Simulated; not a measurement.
A trial structure of Te4Pt3 was built thus: random cell by space group and Wyckoff sites (I4/mmm, No. 139). Its size is a rough estimate.

```cif
data_structure
_symmetry_space_group_name_H-M 'P 1'
_symmetry_Int_Tables_number 1
_cell_length_a 7.1575
_cell_length_b 7.1575
_cell_length_c 7.1575
_cell_angle_alpha 127.889
_cell_angle_beta 127.889
_cell_angle_gamma 76.805
_cell_volume 221.76
loop_
_atom_site_label
_atom_site_type_symbol
_atom_site_fract_x
_atom_site_fract_y
_atom_site_fract_z
_atom_site_occupancy
Te1 Te 0.77843 0.77843 0.55686 1
Te2 Te 0.22157 0.22157 0.44314 1
Te3 Te 0.77843 0.22157 0.00000 1
Te4 Te 0.22157 0.77843 0.00000 1
Pt1 Pt 0.76644 0.76644 0.00000 1
Pt2 Pt 0.23356 0.23356 0.00000 1
Pt3 Pt 0.50000 0.50000 0.00000 1
```

Level of theory: DFT PBE, scalar-relativistic, plane waves, PAW. Cutoff 420 eV, Gaussian smearing, Γ-centred meshes. Cell and atoms relax first on a coarse mesh and then on a finer one. In between, the cell is made exact in the group found at 0.06 Å. In metals the finer mesh still leaves noise of several meV/atom or more. The steps can't lower the symmetry of their start. No spin polarisation.

A guess keeps its type if space group and coordination stay and the shape of the cell changes little (axis ratios within about 15 %, angles within 6°); the volume may change.

Problem. Does this structure survive the relaxation?

Solution. It doesn't keep its type. The symmetry stays I4/mmm (No. 139). The volume per atom shrinks by 6.0 %, from 31.7 to 29.8 Å³. The shortest distance goes from 2.48 Å (Te–Pt) to 2.69 Å (Pt–Pt). The ratio c/a of the conventional cell changes by a factor of 0.65. Counting neighbours within 15 % of an atom's shortest distance, the start has Pt 4/5, Te 3 and the end Pt 6, Te 3. In detail, at the end Te is surrounded by 3 Pt at 2.70–2.74 Å and 2 Te at 3.22 Å; Pt on a site of symmetry 4mm is surrounded by 1 Pt at 2.69 Å, 4 Te at 2.70 Å and 1 Pt at 2.91 Å; around Pt on a site of symmetry 4/mmm lie 2 Pt at 2.69 Å and 4 Te at 2.74 Å.

```cif
data_structure
_symmetry_space_group_name_H-M 'I4/mmm'
_symmetry_Int_Tables_number 139
_cell_length_a 7.0955
_cell_length_b 7.0955
_cell_length_c 8.2806
_cell_angle_alpha 90.000
_cell_angle_beta 90.000
_cell_angle_gamma 90.000
_cell_volume 416.90
loop_
_atom_site_label
_atom_site_type_symbol
_atom_site_symmetry_multiplicity
_atom_site_Wyckoff_symbol
_atom_site_fract_x
_atom_site_fract_y
_atom_site_fract_z
_atom_site_occupancy
Te1 Te 8 h 0.27316 0.27316 0.50000 1
Pt1 Pt 4 e 0.00000 0.00000 0.82426 1
Pt2 Pt 2 b 0.00000 0.00000 0.50000 1
```

The zero of energy is the elements' standard structures at the same level; no fitted shifts are applied.

Problem. At what energy does it end?

Solution. +0.18 eV/atom. A positive value: parting into the elements would lower its energy.

The last run used an 8×8×8 mesh for its 7-atom cell and Gaussian smearing of 0.10 eV. These runs have no spin–orbit coupling, which can matter for Pt and Te. The reference form of Te is held partly by dispersion forces, which this level lacks. Symmetry constrained the relaxation, so the result can be a saddle point. Another cell of Te4Pt3 relaxed alike, in R-3m (a cell as deposited in COD), lies 0.55 eV/atom lower, so this cell isn't the stable form at this level.

In counts of neighbours, a slash parts the counts of unlike sites.

Wall-clock times with 7 atoms in the input, where recorded: PBE single point, 12 s; PBE cell relaxation (3 runs), 2.6 to 9.3 min each. They ran on one thread of Intel Xeon Platinum 8259CL (Skylake/Cascade Lake). Launch command: `dft run input.yaml --threads 1 --pin off --max-ram 2560MiB --backend cpu --events-out ev --progress --plain --runs-dir out`. Each time covers all that its run computed. The hosts were shared with other jobs. The program was a development build.
